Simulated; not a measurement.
## What hybrid functionals make of PIr$_{2}$

Space group Fm-3m (No. 225). a = 5.535 Å, b = 5.535 Å, c = 5.535 Å, α = 90.00°, β = 90.00°, γ = 90.00°
| atom | site | symmetry | x | y | z |
| --- | --- | --- | --- | --- | --- |
| P | 4a | m-3m | 0.0000 | 0.0000 | 0.0000 |
| Ir | 8c | -43m | 0.2500 | 0.7500 | 0.7500 |

All runs: unnamed code, plane waves and PAW, scalar-relativistic (no spin–orbit coupling), 6×6×6 k-mesh, Gaussian smearing of 0.05 eV, no spin polarisation. Semilocal reference PBE: gap zero (metallic on this mesh), pressure 8.4 GPa. The hybrids carry no U.

Task: How do gap and pressure depend on the exact exchange?

Result: 
```
                                               functional                           gap  pressure (GPa)  cutoff (eV)  core-seconds
                                           HSE06 + D3(BJ)  zero (metallic on this mesh)           -11.2          420            42
 HSE06-type hybrid with an exact-exchange fraction of 0.3  zero (metallic on this mesh)            -3.6          420            46
  PBE0-type hybrid with an exact-exchange fraction of 0.2  zero (metallic on this mesh)             0.2          420            48
                                                CAM-B3LYP  zero (metallic on this mesh)             2.4          420            63
  PBE0-type hybrid with an exact-exchange fraction of 0.4  zero (metallic on this mesh)            -7.6          420            56
  HSE06-type hybrid with a screening parameter of 0.4 Å⁻¹  zero (metallic on this mesh)             0.0          420            42
HSE06-type hybrid with an exact-exchange fraction of 0.15  zero (metallic on this mesh)             2.3          420            40
```

On shared hosts the hybrid runs at the reference's cutoff took roughly 26 to 40 times the core time of the semilocal one on the same mesh, with some more bands.

Caveats: at least one run has a pressure over 8 GPa or diagonal stresses over 5 GPa apart; core times come from shared hosts and scatter; exact exchange suits metals badly: it thins the states at the Fermi level; filled bands differ between k-points; gaps are read on a coarse mesh; stress loosely converged; the mesh of this hybrid run is coarse for a metal.

Hardware used for the timed runs behind this: 4 threads of Arm Neoverse V2. The machines were shared, and the program was a development build.
